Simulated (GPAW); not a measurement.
# FeO (Wuestite) (Fm-3m) in GPAW: further runs, part 2 of 2

GPAW 26.7.0.

## 3. Relaxation of cell and atoms, PBEsol, collinear spin, ferromagnetic start, target pressure 5 GPa, at which the enthalpy is minimised

run.py reads:

```python
from ase import Atoms
from ase.filters import FrechetCellFilter
from ase.io import write
from ase.optimize import BFGS
from ase.units import GPa
from gpaw import GPAW, PW, setup_paths

setup_paths.insert(0, '.')

atoms = Atoms(['Fe', 'O'],
              cell=[[0.0, 2.1554, 2.1554],
                    [2.1554, 0.0, 2.1554],
                    [2.1554, 2.1554, 0.0]],
              scaled_positions=[[0.0, 0.0, 0.0],
                                [0.5, 0.5, 0.5]],
              pbc=True)
atoms.set_initial_magnetic_moments([3.0, 0.0])

calc = GPAW(mode=PW(800),
            xc='PBEsol',
            kpts={'size': (9, 9, 9), 'gamma': True},
            occupations={'name': 'fermi-dirac', 'width': 0.05},
            nbands=17,
            convergence={'density': 1e-05, 'forces': 0.0001},
            maxiter=150,
            txt='gpaw.txt')
atoms.calc = calc
opt = BFGS(FrechetCellFilter(atoms, scalar_pressure=5 * GPa), trajectory='relax.traj', logfile='-')
done = opt.run(fmax=0.02, steps=60)
calc.write('gs.gpw')
write('result.traj', atoms)
print('Converged:', done)
print('Cell:', atoms.cell.cellpar().round(4))
print('Volume:', round(atoms.get_volume(), 4))
print(atoms.get_scaled_positions().round(5))
```

Potentials or basis: PAW data sets generated in the run's folder for this functional, pw.

Started as:

```sh
> gpaw-setup -f PBEsol Fe O
> OMP_NUM_THREADS=1 python run.py
```

gpaw.txt:

```text
__  _  _
 | _ |_)|_||  |
 |__||  | ||/\| - 26.7.0

Input parameters:
  mode=PW(ecut=800.0),
  convergence={'density': 1e-05, 'forces': 0.0001},
  kpts=MonkhorstPack(size=(9, 9, 9), gamma=True),
  maxiter=150,
  nbands=17,
  occupations=Occupations(name='fermi-dirac', width=0.05),
  xc=XC(name='PBEsol')

Diagonalizing LCAO Hamiltonian
Converting LCAO to pw mode

              O

       Fe

Atoms  # Å, Bohr magnetons
|   | symbol |        x |        y |        z |    initial magnetic moments |
|---|--------|----------|----------|----------|-----------------------------|
| 0 |     Fe | 0.000000 | 0.000000 | 0.000000 | ( 0.0000,  0.0000,  3.0000) |
| 1 |      O | 2.155400 | 2.155400 | 2.155400 | ( 0.0000,  0.0000,  0.0000) |

Unit cell  # Å
| periodic |        x |        y |        z |  lengths |    angles |
|----------|----------|----------|----------|----------|-----------|
|      yes | 0.000000 | 2.155400 | 2.155400 | 3.048196 | 60.000000 |
|      yes | 2.155400 | 0.000000 | 2.155400 | 3.048196 | 60.000000 |
|      yes | 2.155400 | 2.155400 | 0.000000 | 3.048196 | 60.000000 |

Number of symmetries: 48
Symmetry operations  # r_c * U_cc + t_c -> r_c
|    | kind |            matrix            |
|----|------|------------------------------|
|  0 |  σ   |  1, 0, 0,  1, 0,-1,  1,-1, 0 |
|  1 |  C2  |  1, 0, 0,  1,-1, 0,  1, 0,-1 |
|  2 |  E   |  1, 0, 0,  0, 1, 0,  0, 0, 1 |
|  3 |  σ   |  1, 0, 0,  0, 0, 1,  0, 1, 0 |
|  4 |  C4  |  1, 0,-1,  1, 0, 0,  1,-1, 0 |
|  5 |  S6  |  1, 0,-1,  1,-1, 0,  1, 0, 0 |
|  6 |  σ   |  1, 0,-1,  0, 1,-1,  0, 0,-1 |
|  7 |  C3  |  1, 0,-1,  0, 0,-1,  0, 1,-1 |
|  8 |  S6  |  1,-1, 0,  1, 0, 0,  1, 0,-1 |
|  9 |  C4  |  1,-1, 0,  1, 0,-1,  1, 0, 0 |
| 10 |  C3  |  1,-1, 0,  0,-1, 1,  0,-1, 0 |
| 11 |  σ   |  1,-1, 0,  0,-1, 0,  0,-1, 1 |
| 12 |  σ   |  0, 1, 0,  1, 0, 0,  0, 0, 1 |
| 13 |  C4  |  0, 1, 0,  0, 1,-1, -1, 1, 0 |
[... 234 lines left out ...]
Stress tensor  # eV/Ang^3
|         x |         y |         z |
|-----------|-----------|-----------|
|  0.043725 |  0.000000 | -0.000000 |
|  0.000000 |  0.043725 | -0.000000 |
| -0.000000 | -0.000000 |  0.043725 |

Forces  # eV/Ang
|       x |        y |        z |
|---------|----------|----------|
| 0.00000 |  0.00000 |  0.00000 |  # Fe   0
| 0.00000 | -0.00000 | -0.00000 |  # O    1

Interpolating wave functions to new cell

              O

       Fe

Atoms  # Å, Bohr magnetons
|   | symbol |        x |        y |        z |    initial magnetic moments |
|---|--------|----------|----------|----------|-----------------------------|
| 0 |     Fe | 0.000000 | 0.000000 | 0.000000 | ( 0.0000,  0.0000,  3.5382) |
| 1 |      O | 2.143879 | 2.143879 | 2.143879 | ( 0.0000,  0.0000,  0.2376) |

Unit cell  # Å
| periodic |        x |        y |        z |  lengths |    angles |
|----------|----------|----------|----------|----------|-----------|
|      yes | 0.000000 | 2.143879 | 2.143879 | 3.031903 | 60.000000 |
|      yes | 2.143879 | 0.000000 | 2.143879 | 3.031903 | 60.000000 |
|      yes | 2.143879 | 2.143879 | 0.000000 | 3.031903 | 60.000000 |

Number of symmetries: 48
Symmetry operations  # r_c * U_cc + t_c -> r_c
|    | kind |            matrix            |
|----|------|------------------------------|
|  0 |  σ   |  1, 0, 0,  1, 0,-1,  1,-1, 0 |
|  1 |  C2  |  1, 0, 0,  1,-1, 0,  1, 0,-1 |
|  2 |  E   |  1, 0, 0,  0, 1, 0,  0, 0, 1 |
|  3 |  σ   |  1, 0, 0,  0, 0, 1,  0, 1, 0 |
|  4 |  C4  |  1, 0,-1,  1, 0, 0,  1,-1, 0 |
|  5 |  S6  |  1, 0,-1,  1,-1, 0,  1, 0, 0 |
|  6 |  σ   |  1, 0,-1,  0, 1,-1,  0, 0,-1 |
|  7 |  C3  |  1, 0,-1,  0, 0,-1,  0, 1,-1 |
|  8 |  S6  |  1,-1, 0,  1, 0, 0,  1, 0,-1 |
|  9 |  C4  |  1,-1, 0,  1, 0,-1,  1, 0, 0 |
| 10 |  C3  |  1,-1, 0,  0,-1, 1,  0,-1, 0 |
| 11 |  σ   |  1,-1, 0,  0,-1, 0,  0,-1, 1 |
| 12 |  σ   |  0, 1, 0,  1, 0, 0,  0, 0, 1 |
| 13 |  C4  |  0, 1, 0,  0, 1,-1, -1, 1, 0 |
[... 232 lines left out ...]
Stress tensor  # eV/Ang^3
|         x |         y |         z |
|-----------|-----------|-----------|
|  0.025006 | -0.000000 | -0.000000 |
| -0.000000 |  0.025006 |  0.000000 |
| -0.000000 |  0.000000 |  0.025006 |

Forces  # eV/Ang
|       x |       y |       z |
|---------|---------|---------|
| 0.00000 | 0.00000 | 0.00000 |  # Fe   0
| 0.00000 | 0.00000 | 0.00000 |  # O    1

Interpolating wave functions to new cell

              O

       Fe

Atoms  # Å, Bohr magnetons
|   | symbol |        x |         y |         z |    initial magnetic moments |
|---|--------|----------|-----------|-----------|-----------------------------|
| 0 |     Fe | 0.000000 | -0.000000 | -0.000000 | ( 0.0000,  0.0000,  3.5364) |
| 1 |      O | 2.111721 |  2.111721 |  2.111721 | ( 0.0000,  0.0000,  0.2406) |

Unit cell  # Å
| periodic |        x |        y |         z |  lengths |    angles |
|----------|----------|----------|-----------|----------|-----------|
|      yes | 0.000000 | 2.111721 |  2.111721 | 2.986424 | 60.000000 |
|      yes | 2.111721 | 0.000000 |  2.111721 | 2.986424 | 60.000000 |
|      yes | 2.111721 | 2.111721 | -0.000000 | 2.986424 | 60.000000 |

Number of symmetries: 48
Symmetry operations  # r_c * U_cc + t_c -> r_c
|    | kind |            matrix            |
|----|------|------------------------------|
|  0 |  σ   |  1, 0, 0,  1, 0,-1,  1,-1, 0 |
|  1 |  C2  |  1, 0, 0,  1,-1, 0,  1, 0,-1 |
|  2 |  E   |  1, 0, 0,  0, 1, 0,  0, 0, 1 |
|  3 |  σ   |  1, 0, 0,  0, 0, 1,  0, 1, 0 |
|  4 |  C4  |  1, 0,-1,  1, 0, 0,  1,-1, 0 |
|  5 |  S6  |  1, 0,-1,  1,-1, 0,  1, 0, 0 |
|  6 |  σ   |  1, 0,-1,  0, 1,-1,  0, 0,-1 |
|  7 |  C3  |  1, 0,-1,  0, 0,-1,  0, 1,-1 |
|  8 |  S6  |  1,-1, 0,  1, 0, 0,  1, 0,-1 |
|  9 |  C4  |  1,-1, 0,  1, 0,-1,  1, 0, 0 |
| 10 |  C3  |  1,-1, 0,  0,-1, 1,  0,-1, 0 |
| 11 |  σ   |  1,-1, 0,  0,-1, 0,  0,-1, 1 |
| 12 |  σ   |  0, 1, 0,  1, 0, 0,  0, 0, 1 |
| 13 |  C4  |  0, 1, 0,  0, 1,-1, -1, 1, 0 |
[... 234 lines left out ...]
Stress tensor  # eV/Ang^3
|         x |         y |         z |
|-----------|-----------|-----------|
| -0.035577 | -0.000000 | -0.000000 |
| -0.000000 | -0.035577 |  0.000000 |
| -0.000000 |  0.000000 | -0.035577 |

Forces  # eV/Ang
|       x |        y |       z |
|---------|----------|---------|
| 0.00000 | -0.00000 | 0.00000 |  # Fe   0
| 0.00000 |  0.00000 | 0.00000 |  # O    1

Interpolating wave functions to new cell

              O

       Fe

Atoms  # Å, Bohr magnetons
|   | symbol |        x |         y |         z |    initial magnetic moments |
|---|--------|----------|-----------|-----------|-----------------------------|
| 0 |     Fe | 0.000000 | -0.000000 | -0.000000 | ( 0.0000,  0.0000,  3.5272) |
| 1 |      O | 2.113929 |  2.113929 |  2.113929 | ( 0.0000,  0.0000,  0.2483) |

Unit cell  # Å
| periodic |        x |        y |         z |  lengths |    angles |
|----------|----------|----------|-----------|----------|-----------|
|      yes | 0.000000 | 2.113929 |  2.113929 | 2.989547 | 60.000000 |
|      yes | 2.113929 | 0.000000 |  2.113929 | 2.989547 | 60.000000 |
|      yes | 2.113929 | 2.113929 | -0.000000 | 2.989547 | 60.000000 |

Number of symmetries: 48
Symmetry operations  # r_c * U_cc + t_c -> r_c
|    | kind |            matrix            |
|----|------|------------------------------|
|  0 |  σ   |  1, 0, 0,  1, 0,-1,  1,-1, 0 |
|  1 |  C2  |  1, 0, 0,  1,-1, 0,  1, 0,-1 |
|  2 |  E   |  1, 0, 0,  0, 1, 0,  0, 0, 1 |
|  3 |  σ   |  1, 0, 0,  0, 0, 1,  0, 1, 0 |
|  4 |  C4  |  1, 0,-1,  1, 0, 0,  1,-1, 0 |
|  5 |  S6  |  1, 0,-1,  1,-1, 0,  1, 0, 0 |
|  6 |  σ   |  1, 0,-1,  0, 1,-1,  0, 0,-1 |
|  7 |  C3  |  1, 0,-1,  0, 0,-1,  0, 1,-1 |
|  8 |  S6  |  1,-1, 0,  1, 0, 0,  1, 0,-1 |
|  9 |  C4  |  1,-1, 0,  1, 0,-1,  1, 0, 0 |
| 10 |  C3  |  1,-1, 0,  0,-1, 1,  0,-1, 0 |
| 11 |  σ   |  1,-1, 0,  0,-1, 0,  0,-1, 1 |
| 12 |  σ   |  0, 1, 0,  1, 0, 0,  0, 0, 1 |
| 13 |  C4  |  0, 1, 0,  0, 1,-1, -1, 1, 0 |
[... 168 lines left out ...]
SCF iterations
|iter     | |      energy | eigst |  dens |force |  magmom |
|---------|-|-------------|-------|-------|------|---------|
|iter:   1| |  -16.822386 | -2.28 |       |      |  +3.9935|
|iter:   2| |  -16.822248 | -5.53 | -2.53 |      |  +3.9937|
|iter:   3| |  -16.821869c| -4.70 | -2.59 |      |  +3.9945|
|iter:   4| |  -16.821872c| -6.27 | -3.29 |      |  +3.9947|
|iter:   5| |  -16.821882c| -6.72 | -3.66 |      |  +3.9948|
|iter:   6| |  -16.821881c| -7.23 | -3.87 |      |  +3.9949|
|iter:   7| |  -16.821881c| -8.36c| -4.66 |      |  +3.9949|
|iter:   8| |  -16.821881c| -8.52c| -4.96 |      |  +3.9949|
|iter:   9| |  -16.821881c| -9.32c| -5.90c|      |  +3.9949|
|iter:  10| |  -16.821881c|-10.32c| -6.26c|-23.75c|  +3.9949|

Converged in 10 steps
Energy contributions relative to reference atoms: (reference = -36621.116537)

Energy contributions:
  Kinetic:          30.095214
  Coulomb:         -26.186831
  Zero:              0.262041
  External:          0.000000
  Xc:              -20.987422
  Entropy:          -0.009764
  Spinorbit:         0.000000
  ----------------------------
  Free energy:     -16.826763
  Extrapolated:    -16.821881
[... 36 lines left out ...]
Stress tensor  # eV/Ang^3
|         x |         y |         z |
|-----------|-----------|-----------|
| -0.031079 |  0.000000 | -0.000000 |
|  0.000000 | -0.031079 | -0.000000 |
| -0.000000 | -0.000000 | -0.031079 |

Forces  # eV/Ang
|       x |        y |        z |
|---------|----------|----------|
| 0.00000 |  0.00000 |  0.00000 |  # Fe   0
| 0.00000 | -0.00000 | -0.00000 |  # O    1

# Writing to gs.gpw (mode='')
```

Run time: 74 s. Hardware: 1 thread of Arm Neoverse V2, shared host; peak memory 0.25 GiB.

What came out:

```yaml
Free_energy: -16.8268 eV
Relaxed_volume: 9.45 Å³/atom
Relaxed_cell: a = 2.990 Å, b = 2.990 Å, c = 2.990 Å, α = 60.00°, β = 60.00°, γ = 60.00°
Space_group_after_relaxing_to_0.05_Å: Fm-3m (No. 225)
Energy_change_on_relaxing_the_enthalpy_is_what_falls: -2.5 meV/atom
Ionic_steps: 4
Pressure_after_relaxing: 5.0 GPa
Band_gap_on_the_k_mesh: none (metal or under the smearing width)
Net_moment: 3.99 μB per cell
Site_moments: Fe +3.53; O +0.25 μB
```

Step by step:
```tsv
step	energy change (eV)	largest force (eV/Å)	pressure (GPa)	volume (Å³)
1	0.0000	0.0000	-7.01	20.03
2	-0.0098	0.0000	-4.01	19.71
3	-0.0026	0.0000	5.70	18.83
4	-0.0050	0.0000	4.98	18.89
```

Final structure:
```
CELL_PARAMETERS angstrom
0.00000 2.11393 2.11393
2.11393 0.00000 2.11393
2.11393 2.11393 0.00000
ATOMIC_POSITIONS crystal
Fe 0.00000 0.00000 0.00000
O 0.50000 0.50000 0.50000
```

Levels at points of the mesh, in eV from the Fermi level:
Spin up:
```csv
k point,band 7,band 8,band 9,band 10,band 11,band 12
"(0.00, 0.00, 0.00)",-3.91,-3.63,-3.63,0.24,15.33,17.28
```
Spin down:
```tsv
k point	band 2	band 3	band 4	band 5	band 6	band 7	band 8	band 9
(0.00, 0.00, 0.00)	-3.52	-3.52	-3.52	-0.80	-0.80	-0.80	0.14	0.14
```

Caveat: each step starts from the last one's moments, so a moment once lost doesn't come back; the real-space grid changes only in steps as the cell moves; a cell with one magnetic atom can't hold antiferromagnetic order, which such compounds often take; semilocal functionals often make such compounds metallic where correlation or magnetic order opens a gap, which also shifts bond lengths. With open d or f shells a metallic result of PBEsol can be an artefact of self-interaction; +U or a hybrid may open a gap.

## 4. Relaxation of cell and atoms, PBEsol, collinear spin, ferromagnetic start, target pressure 10 GPa, at which the enthalpy is minimised

Edit run.py of step 3 so:

```diff
@@ -27,3 +27,3 @@
 atoms.calc = calc
-opt = BFGS(FrechetCellFilter(atoms, scalar_pressure=5 * GPa), trajectory='relax.traj', logfile='-')
+opt = BFGS(FrechetCellFilter(atoms, scalar_pressure=10 * GPa), trajectory='relax.traj', logfile='-')
 done = opt.run(fmax=0.02, steps=60)
```

Started as:

```sh
> gpaw-setup -f PBEsol Fe O
> OMP_NUM_THREADS=1 python run.py
```

It took 74 s on 1 thread of Arm Neoverse V2, shared host; peak memory 0.25 GiB.

The run converged. Its results:

| Item | Value |
| --- | --- |
| Free energy | -16.8060 eV |
| Relaxed volume | 9.24 Å³/atom |
| Relaxed cell | a = 2.968 Å, b = 2.968 Å, c = 2.968 Å, α = 60.00°, β = 60.00°, γ = 60.00° |
| Space group after relaxing (to 0.05 Å) | Fm-3m (No. 225) |
| Energy change on relaxing (the enthalpy is what falls) | +8.1 meV/atom |
| Ionic steps | 4 |
| Pressure after relaxing | 10.0 GPa |
| Band gap on the k mesh | none (metal or under the smearing width) |
| Net moment | 3.98 μB per cell |
| Site moments | Fe +3.51; O +0.25 μB |

Step by step:
```tsv
step	energy change (eV)	largest force (eV/Å)	pressure (GPa)	volume (Å³)
1	0.0000	0.0000	-7.01	20.03
2	-0.0122	0.0000	-2.69	19.58
3	0.0216	0.0000	10.99	18.41
4	0.0162	0.0000	10.02	18.49
```

Final structure:
```xyz
2
Lattice="0.0000 2.0987 2.0987 2.0987 0.0000 2.0987 2.0987 2.0987 0.0000" Properties=species:S:1:pos:R:3 pbc="T T T"
Fe    0.0000    0.0000    0.0000
O     2.0987    2.0987    2.0987
```

Levels at points of the mesh, in eV from the Fermi level:
Spin up:
```csv
k point,band 6,band 7,band 8,band 9,band 10,band 11,band 12,band 13
"(0.00, 0.00, 0.00)",-3.93,-3.93,-3.63,-3.63,0.38,15.41,17.48,17.48
```
Spin down:
| k point | band 1 | band 2 | band 3 | band 4 | band 5 | band 6 | band 7 | band 8 | band 9 | band 10 |
| --- | --- | --- | --- | --- | --- | --- | --- | --- | --- | --- |
| (0.00, 0.00, 0.00) | -20.87 | -3.59 | -3.59 | -3.59 | -0.84 | -0.84 | -0.84 | 0.12 | 0.12 | 1.22 |

Caveat: each step starts from the last one's moments, so a moment once lost doesn't come back; the real-space grid changes only in steps as the cell moves; a cell with one magnetic atom can't hold antiferromagnetic order, which such compounds often take; semilocal functionals often make such compounds metallic where correlation or magnetic order opens a gap, which also shifts bond lengths.

## 5. Summary

```tsv
cell	target pressure	gap on the mesh (eV)	pressure (GPa)	moment (μB)
relaxed to 2 GPa	2 GPa	none	2.0	4.00
relaxed to 5 GPa	5 GPa	none	5.0	3.99
relaxed to 10 GPa	10 GPa	none	10.0	3.98
```

Alike in all rows: task relaxation of cell and atoms; level PBEsol; potentials or basis PAW data sets generated in the run's folder for this functional, pw; spin collinear, ferromagnetic start; k mesh 9 × 9 × 9; cutoff (eV) 800; smearing fermi-dirac 0.05 eV.

Caveats: each step starts from the last one's moments, so a moment once lost doesn't come back; the real-space grid changes only in steps as the cell moves; a cell with one magnetic atom can't hold antiferromagnetic order, which such compounds often take; semilocal functionals often make such compounds metallic where correlation or magnetic order opens a gap, which also shifts bond lengths.

Absolute energies hang on the potentials; compare differences alone.
